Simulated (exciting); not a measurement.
# GdZn (Pm-3m) in exciting: reference runs

How does GdZn come out in PBEsol? The cell is run as given.

Program: exciting sodium. These are calculated values, not measurements. Logs are shortened: lines on timing, memory, paths and dates and some standing lists are left out, and cuts for length are marked.

## 1. The crystal as given

Symmetry: Pm-3m, No. 221, cubic system. The conventional cell has a = 3.618 Å, b = 3.618 Å, c = 3.618 Å, α = 90.00°, β = 90.00°, γ = 90.00°. Gd (site symmetry m-3m) is surrounded by 8 Zn at 3.13 Å. Zn (site symmetry m-3m) is surrounded by 8 Gd at 3.13 Å.

## 2. Single point, PBEsol, collinear spin, ferromagnetic start

input.xml

```xml
<input>
  <title>GdZn</title>
  <structure speciespath="./" tshift="false">
    <crystal scale="1">
      <basevect>6.837029118896 0.000000000000 0.000000000000</basevect>
      <basevect>0.000000000000 6.837029118896 0.000000000000</basevect>
      <basevect>0.000000000000 0.000000000000 6.837029118896</basevect>
    </crystal>
    <species speciesfile="Gd.xml" rmt="2.3">
      <atom coord="0.000000000000 0.000000000000 0.000000000000" bfcmt="0 0 -8"/>
    </species>
    <species speciesfile="Zn.xml" rmt="2">
      <atom coord="0.500000000000 0.500000000000 0.500000000000" bfcmt="0 0 0"/>
    </species>
  </structure>
  <groundstate do="fromscratch" ngridk="7 7 7" rgkmax="9" gmaxvr="14" lmaxapw="10" lmaxmat="10" lmaxvr="8" xctype="GGA_PBE_SOL" stype="Fermi Dirac" swidth="0.00183747" nempty="26" ValenceRelativity="iora*" epsengy="1e-05" epspot="1e-05" maxscl="90" tforce="true" outputlevel="normal">
    <spin reducebf="0.5"/>
  </groundstate>
</input>
```

Potentials or basis: all-electron LAPW+lo, shipped species files, valence relativity iora*.

Run with:

```console
$ OMP_NUM_THREADS=1 exciting_smp
```

INFO.OUT:

```text
================================================================================
EXCITING SODIUM started
[... 10 lines left out ...]

 Lattice vectors (cartesian) :
      6.8370291189      0.0000000000      0.0000000000
      0.0000000000      6.8370291189      0.0000000000
      0.0000000000      0.0000000000      6.8370291189

 Reciprocal lattice vectors (cartesian) :
      0.9189934982      0.0000000000      0.0000000000
      0.0000000000      0.9189934982      0.0000000000
      0.0000000000      0.0000000000      0.9189934982

 Unit cell volume                           :     319.5967017211
 Brillouin zone volume                      :       0.7761350856

 Species :    1 (Gd)
     parameters loaded from                 :    Gd.xml
     name                                   :    gadolinium
     nuclear charge                         :     -64.00000000
     electronic charge                      :      64.00000000
     atomic mass                            :  286649.21430000
     muffin-tin radius                      :       2.30000000
     # of radial points in muffin-tin       :     450

     atomic positions (lattice) :
       1 :   0.00000000  0.00000000  0.00000000

     magnetic fields (cartesian) :
       1 :   0.00000000  0.00000000 -8.00000000

 Species :    2 (Zn)
     parameters loaded from                 :    Zn.xml
     name                                   :    zinc
     nuclear charge                         :     -30.00000000
     electronic charge                      :      30.00000000
     atomic mass                            :  119198.67800000
     muffin-tin radius                      :       2.00000000
     # of radial points in muffin-tin       :     350

     atomic positions (lattice) :
       1 :   0.50000000  0.50000000  0.50000000

     magnetic fields (cartesian) :
       1 :   0.00000000  0.00000000  0.00000000

 Total number of atoms per unit cell        :       2

 Spin treatment                             :    spin-polarised
 Global magnetic field (cartesian) :        0.00000000   0.00000000   0.00000000
 collinear magnetisation in z-direction

 Number of Bravais lattice symmetries       :      48
 Number of crystal symmetries               :      48

 k-point grid                               :       7    7    7
 Total number of k-points                   :      20
 k-point set is reduced with crystal symmetries

 R^MT_min * |G+k|_max (rgkmax)              :       9.00000000
 Species with R^MT_min                      :       2 (Zn)
 Maximum |G+k| for APW functions            :       4.50000000
 Maximum |G| for potential and density      :      14.00000000

 G-vector grid sizes                        :      32    32    32
 Total number of G-vectors                  :   14795

 Maximum angular momentum used for
     APW functions                          :      10
     computing H and O matrix elements      :      10
     potential and density                  :       8
     inner part of muffin-tin               :       2

 Total nuclear charge                       :     -94.00000000
 Total electronic charge                    :      94.00000000
 Total core charge                          :      58.00000000
 Total valence charge                       :      36.00000000

 Number of empty states                     :      26
 Total number of valence states             :      90

 Maximum Hamiltonian size                   :     537
 Maximum number of plane-waves              :     505
 Total number of local-orbitals             :      32

 Exchange-correlation type                  :      22
     PBEsol, Phys. Rev. Lett. 100, 136406 (2008)
     Generalised gradient approximation (GGA)

[... 20 lines left out ...]
+ SCF iteration number :    1                                                  +
++++++++++++++++++++++++++++++++++++++++++++++++++++++++++++++++++++++++++++++++
 Total energy                               :    -13187.90875120
 _______________________________________________________________
 Fermi energy                               :         0.21263245
 Kinetic energy                             :     14045.58465376
 Coulomb energy                             :    -26913.87311000
 Exchange energy                            :      -313.80654109
 Correlation energy                         :        -5.81375386
 No external B-field energy in total energy

 DOS at Fermi energy (states/Ha/cell)       :       759.10993254

 Electron charges :
     core                                   :        58.00000000
     core leakage                           :         0.00115292
     valence                                :        36.00000000
     interstitial                           :         3.34615666
     charge in muffin-tin spheres :
                  atom     1    Gd          :        62.95237089
                  atom     2    Zn          :        27.70147245
     total charge in muffin-tins            :        90.65384334
     total charge                           :        94.00000000

 Moments :
     interstitial                           :         0.07373045
     moment in muffin-tin spheres :
                  atom     1    Gd          :         4.25033338
                  atom     2    Zn          :        -0.00656648
     total moment in muffin-tins            :         4.24376690
     total moment                           :         4.31749735
[... 319 lines left out ...]
 Electron charges :
     core                                   :        58.00000000
     core leakage                           :         0.00111419
     valence                                :        36.00000000
     interstitial                           :         4.88352948
     charge in muffin-tin spheres :
                  atom     1    Gd          :        60.97381118
                  atom     2    Zn          :        28.14265933
     total charge in muffin-tins            :        89.11647052
     total charge                           :        94.00000000

 Moments :
     interstitial                           :         0.40330381
     moment in muffin-tin spheres :
                  atom     1    Gd          :         6.90053221
                  atom     2    Zn          :        -0.00254374
     total moment in muffin-tins            :         6.89798847
     total moment                           :         7.30129229

 RMS change in effective potential (target) :  0.654082E-02  ( 0.100000E-04)
 Absolute change in total energy   (target) :  0.426840      ( 0.100000E-04)
 Charge distance                   (target) :  0.328550E-03  ( 0.100000E-04)
 Abs. change in max-nonIBS-force   (target) :   0.00000      ( 0.500000E-04)

++++++++++++++++++++++++++++++++++++++++++++++++++++++++++++++++++++++++++++++++
[... 6 further cycles ...]
+ SCF iteration number :   17                                                  +
++++++++++++++++++++++++++++++++++++++++++++++++++++++++++++++++++++++++++++++++
 Total energy                               :    -13071.43021805
 _______________________________________________________________
 Fermi energy                               :         0.29122027
 Kinetic energy                             :     14123.24552165
 Coulomb energy                             :    -26877.95747143
 Exchange energy                            :      -310.96796988
 Correlation energy                         :        -5.75029838
 No external B-field energy in total energy

 DOS at Fermi energy (states/Ha/cell)       :        60.91115592

 Electron charges :
     core                                   :        58.00000000
     core leakage                           :         0.00111870
     valence                                :        36.00000000
     interstitial                           :         4.91253909
     charge in muffin-tin spheres :
                  atom     1    Gd          :        60.96627060
                  atom     2    Zn          :        28.12119031
     total charge in muffin-tins            :        89.08746091
     total charge                           :        94.00000000

 Moments :
     interstitial                           :         0.41348501
     moment in muffin-tin spheres :
                  atom     1    Gd          :         6.92880399
                  atom     2    Zn          :        -0.00190228
     total moment in muffin-tins            :         6.92690171
     total moment                           :         7.34038672
[... 324 lines left out ...]
 Electron charges :
     core                                   :        58.00000000
     core leakage                           :         0.00111862
     valence                                :        36.00000000
     interstitial                           :         4.91226361
     charge in muffin-tin spheres :
                  atom     1    Gd          :        60.96644815
                  atom     2    Zn          :        28.12128824
     total charge in muffin-tins            :        89.08773639
     total charge                           :        94.00000000

 Moments :
     interstitial                           :         0.41345790
     moment in muffin-tin spheres :
                  atom     1    Gd          :         6.92864044
                  atom     2    Zn          :        -0.00190609
     total moment in muffin-tins            :         6.92673435
     total moment                           :         7.34019225

 RMS change in effective potential (target) :  0.254225E-08  ( 0.100000E-04)
 Absolute change in total energy   (target) :  0.161474E-05  ( 0.100000E-04)
 Charge distance                   (target) :  0.523586E-09  ( 0.100000E-04)
 Abs. change in max-nonIBS-force   (target) :   0.00000      ( 0.500000E-04)

++++++++++++++++++++++++++++++++++++++++++++++++++++++++++++++++++++++++++++++++
| Convergency criteria checked for the last 2 iterations                       +
| Convergence targets achieved. Performing final SCF iteration                 +
++++++++++++++++++++++++++++++++++++++++++++++++++++++++++++++++++++++++++++++++
 Total energy                               :    -13071.45734869
 _______________________________________________________________
 Fermi energy                               :         0.29121240
 Kinetic energy                             :     14123.23340107
 Coulomb energy                             :    -26877.97155949
 Exchange energy                            :      -310.96887892
 Correlation energy                         :        -5.75031135
 No external B-field energy in total energy

 DOS at Fermi energy (states/Ha/cell)       :        60.92921931

 Electron charges :
     core                                   :        58.00000000
     core leakage                           :         0.00111862
     valence                                :        36.00000000
     interstitial                           :         4.91226363
     charge in muffin-tin spheres :
                  atom     1    Gd          :        60.96644813
                  atom     2    Zn          :        28.12128824
     total charge in muffin-tins            :        89.08773637
     total charge                           :        94.00000000

 Moments :
     interstitial                           :         0.41345789
     moment in muffin-tin spheres :
                  atom     1    Gd          :         6.92864045
                  atom     2    Zn          :        -0.00190609
     total moment in muffin-tins            :         6.92673436
     total moment                           :         7.34019225

++++++++++++++++++++++++++++++++++++++++++++++++++++++++++++++++++++++++++++++++
+ Self-consistent loop stopped                                                 +
++++++++++++++++++++++++++++++++++++++++++++++++++++++++++++++++++++++++++++++++
 STATE.OUT is written

--------------------------------------------------------------------------------
- Writing atomic positions and forces                                          -
--------------------------------------------------------------------------------

 Atomic positions (lattice) :
 atom     1  Gd  :     0.00000000    0.00000000    0.00000000
 atom     2  Zn  :     0.50000000    0.50000000    0.50000000

 Total atomic forces including IBS (cartesian) :
 atom     1  Gd  :     0.00000000    0.00000000    0.00000000
 atom     2  Zn  :    -0.00000000   -0.00000000   -0.00000000

 Atomic force components including IBS (cartesian) :
 atom     1  Gd  :     0.00000000    0.00000000    0.00000000   HF force
                 :     0.00000000    0.00000000   -0.00000000   core correction
                 :     0.00000000   -0.00000000    0.00000000   IBS correction
 atom     2  Zn  :    -0.00000000   -0.00000000    0.00000000   HF force
                 :    -0.00000000    0.00000000    0.00000000   core correction
                 :    -0.00000000    0.00000000   -0.00000000   IBS correction

********************************************************************************
[... 7 lines left out ...]
| EXCITING SODIUM stopped                                                      =
================================================================================
```

Wall time 4.6 min (1 thread of Arm Neoverse V1, shared host); peak memory 0.17 GiB.

Results:

* Free energy: -355692.4927 eV
* Band gap on the k mesh: none (metal or under the smearing width)
* Net moment: 7.34 μB per cell
* Site moments: Gd +6.93; Zn -0.00 μB
* All electrons inside the program's atomic spheres: Gd 60.97; Zn 28.12 (radii Gd 2.3, Zn 2.0 bohr)

Levels at points of the mesh, in eV from the Fermi level:
Spin up:
| k point | band 20 | band 21 | band 22 | band 23 | band 24 | band 25 |
| --- | --- | --- | --- | --- | --- | --- |
| (0.00, 0.00, 0.00) | -4.53 | -0.38 | -0.38 | 4.28 | 4.28 | 4.28 |
Spin down:
```
           k point  band 11  band 12  band 13  band 14  band 15  band 16  band 17  band 18
(0.00, 0.00, 0.00)    -6.80    -6.80    -6.64     0.44     0.44     0.44     0.45     0.45
```

Caveat: the log's total energy holds no entropy term; the free energy is that total less TS from the occupations; spin-orbit coupling is left out, which moves the levels of the heavy elements; without U or exact exchange the f levels are misplaced, which can close gaps and shift moments and volumes. The state reached can hang on the start; a lower one may exist.
